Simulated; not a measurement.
ScCu:

```
CELL_PARAMETERS angstrom
3.25600 0.00000 0.00000
0.00000 3.25600 0.00000
0.00000 0.00000 3.25600
ATOMIC_POSITIONS crystal
Cu 0.00000 0.00000 0.00000
Sc 0.50000 0.50000 0.50000
```

- Program: an electronic-structure code
- Task: single point
- Functional: PBE
- Potentials or basis: built-in PAW
- Cutoff: 420 eV (not typed: the program's choice for these potentials)
- k mesh: 8 × 8 × 8
- Occupations: fermi-dirac, width 0.05 eV
- Spin: no spin polarisation

On this cell: pressure 0.2 GPa; largest force zero by symmetry; band gap on the k mesh none (metal or under the smearing width).

The same run follows on a disturbed copy (atoms moved at random, drawn with an rms of 0.05 Å):

```
Cu Sc
1.0
     3.25600    0.00000    0.00000
     0.00000    3.25600    0.00000
     0.00000    0.00000    3.25600
Cu Sc
1 1
Cartesian
  -0.0376 -0.0008 -0.0178
  1.5863 1.6204 1.6292
```

Question: What does the disturbed cell give?

Answer: The energy (extrapolated to zero smearing) moves by +0.4 meV/atom; pressure 0.2 GPa; largest force 0.069 eV/Å; band gap on the k mesh none (metal or under the smearing width).

Forces on the atoms (eV/Å):
```
Cu  -0.014 -0.023  0.064
Sc   0.014  0.023 -0.064
```

Cost: of two timed runs behind this (PBE single point; inputs of 2 atoms), the shorter took 0.66 s of wall time and the longer 5.4 s, on 2 threads of Arm Neoverse V2. Launch command: `dft run input.yaml --threads 2 --pin off --max-ram 5120MiB --backend cpu --events-out ev --progress --plain --runs-dir out`. The hosts were shared with other jobs. The program was a development build.
